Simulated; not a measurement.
# Relaxation of GePd

Aim: in GePd, a database entry, slightly rescaled, relax cell and atoms, then read levels, charges and fields where it ends.

Method: DFT, PBE, no spin polarisation, plane waves, PAW.

## (1) The cell

The structure is orthorhombic, space group Pnma (No. 62). The conventional cell has a = 5.756 Å, b = 3.465 Å, c = 6.231 Å, α = 90.00°, β = 90.00°, γ = 90.00°. Ge (site symmetry m) is surrounded by 6 Pd at 2.44 to 2.64 Å. Pd (site symmetry m) is surrounded by 6 Ge at 2.44 to 2.64 Å.

The coordinates stand in the input below.

The first density is read from a saved solution for the starting cell.

## (2) The relaxation

Input file input.yaml:

```yaml
crystal:
  lattice:
    - [5.755868, 0.0, 0.0]
    - [0.0, 3.465268, 0.0]
    - [0.0, 0.0, 6.230713]
  atoms:
    - { symbol: Ge, position: [0.19, 0.25, 0.575] }
    - { symbol: Ge, position: [0.31, 0.75, 0.075] }
    - { symbol: Ge, position: [0.69, 0.25, 0.925] }
    - { symbol: Ge, position: [0.81, 0.75, 0.425] }
    - { symbol: Pd, position: [0.005, 0.25, 0.188] }
    - { symbol: Pd, position: [0.495, 0.75, 0.688] }
    - { symbol: Pd, position: [0.505, 0.25, 0.312] }
    - { symbol: Pd, position: [0.995, 0.75, 0.812] }
  symmetry: { tolerance: 0.0003 }
kpoints:
  mp_grid: { grid: [5, 7, 4], shift: [0, 0, 0] }
magnetization:
  spin_polarized: false
scf:
  occupations: { method: fermi_dirac }
  lower_state_search: "off"
hamiltonian:
  pseudopotentials: { kind: paw }
  xc: pbe
basis:
  ecutwfc: 420
  fft_grid_basis: typed
relax:
  max_steps: 80
  cell: { p_target: 0.0 }
  f_tol: 0.03
output:
  forces: true
  stress: true
  eigenvalues: true
  bader: true
  populations: true
  elf: true
  write_potential: true
  volumetric_format: npy
  dos:
    e_range: [-12, 8]
    de: 0.05
    projected: { site_lists: { Ge: [Ge], Pd: [Pd] } }
checkpoint:
  read: saved_state
```

The run is started by

```sh
$ dft run input.yaml --threads 2 --pin off --max-ram 2560MiB --backend cpu --events-out ev --progress --plain --runs-dir out
```

**Question.** What will these runs give? Wanted: moves; energy gained; largest move; cell; volume; pressure at the end; character; Bader charges.

**Answer**, as computed:

| quantity | value |
| --- | --- |
| moves | 4 |
| energy gained | 34.6 meV/atom |
| largest move | 0.03 Å (Ge) |
| space group (0.01 Å), before / after | Pnma / Pnma |
| cell | a = 5.866 Å, b = 3.567 Å, c = 6.343 Å, α = 90.00°, β = 90.00°, γ = 90.00° |
| volume | 16.59 Å³/atom (+6.8 %) |
| pressure at the end | -0.01 GPa |
| formation energy (elements from separate runs) | -0.45 eV/atom |
| character | metal |
| density of states, mean within 0.25 eV of the Fermi level | 2.4 per eV per cell |
| Bader charges | Ge +0.37, Pd -0.37 e |

What this shows: The volume grew by 6.8 %, and the largest move of an atom is 0.03 Å apart from the change of the cell; the energy fell by 34.6 meV per atom. With 8 symmetry operations imposed, the end may be a saddle point towards distortions that break them. The cell is metallic; within 0.25 eV of the Fermi level the density of states averages 2.4 per eV per cell, mostly Ge p (50 %), Pd d (33 %) and Ge s (13 %). Against the elements' reference phases (Ge diamond, Pd fcc; separate runs with the same functional) the formation energy is -0.45 eV per atom, a bound cell by that test. By Bader's partition Ge gives up most (+0.37 e) and Pd takes most (-0.37 e).

Run time: the run behind this (8 atoms in its input) took 1.9 min of wall time on 2 threads of Arm Neoverse V1, with a peak memory of 0.61 GiB. The host was shared, and the program was a development build.
